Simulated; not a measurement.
Write the native input for the program that does the following.

| Quantity | Value |
| --- | --- |
| Task | band structure |
| Functional | PBE0 |
| Potentials or basis | built-in PAW |
| Cutoff | 420 eV (not typed: the program's choice for these potentials) |
| k mesh | 4 × 4 × 4 |
| Occupations | fermi-dirac, width 0.05 eV |
| Spin | no spin polarisation |
| Path | [["G", "X", "M", "G", "R", "X"], ["M", "R"]] |
| Points for each segment of the path | 4 |

Crystal: WO3.

```xyz
4
Lattice="3.8062 0.0000 0.0000 0.0000 3.8062 0.0000 0.0000 0.0000 3.8062" Properties=species:S:1:pos:R:3 pbc="T T T"
W     0.0000    0.0000    0.0000
O     1.9031    0.0000    0.0000
O     0.0000    1.9031    0.0000
O     0.0000    0.0000    1.9031
```

The cell comes from a database or a generator and needn't be the stable form of this composition.

These files were run (other wordings do the same):

input.yaml

```yaml
crystal:
  lattice:
    - [3.80620475, 0.0, 0.0]
    - [0.0, 3.80620475, 0.0]
    - [0.0, 0.0, 3.80620475]
  atoms:
    - { symbol: W, position: [0.0, 0.0, 0.0] }
    - { symbol: O, position: [0.5, 0.0, 0.0] }
    - { symbol: O, position: [0.0, 0.5, 0.0] }
    - { symbol: O, position: [0.0, 0.0, 0.5] }
hamiltonian:
  xc: pbe0
  pseudopotentials: { kind: paw }
kpoints:
  mp_grid: { grid: [4, 4, 4] }
  band_path:
    path:
      - [[0.0, 0.0, 0.0], [0.0, 0.5, 0.0], [0.5, 0.5, 0.0], [0.0, 0.0, 0.0], [0.5, 0.5, 0.5], [0.0, 0.5, 0.0]]
      - [[0.5, 0.5, 0.0], [0.5, 0.5, 0.5]]
    npoints: 4
scf:
  occupations: { method: fermi_dirac, width: 0.05 }
  n_extra_bands: 10
output:
  forces: true
  stress: true
  eigenvalues: true
  fatbands: false
```

Potentials or basis: built-in PAW.

Run with:

```console
$ dft run input.yaml --threads 2 --pin off --max-ram 5632MiB --backend cpu --events-out ev --progress --plain --runs-dir out
```

Results of the run:

```
Pressure                : -4.8 GPa
Band gap on the k mesh  : 2.39 eV, indirect (least direct gap 3.47 eV)
Band gap along the path : 2.39 eV, indirect (least direct gap 3.47 eV)
```

Caveat: the pressure holds a Pulay correction of +0.5 GPa for the finite cutoff; spin-orbit coupling is left out, which moves the levels of the heavy elements; the PAW data sets come from PBE, with cores solved anew for the run's functional, which leaves a small shift of forces and pressure; the thresholds are loose for stress.

Run time: 2.3 min on 2 threads of Intel(R) Xeon(R) Platinum 8259CL CPU @ 2.50GHz (Skylake/Cascade Lake), on a shared host, peak memory 0.91 GiB.
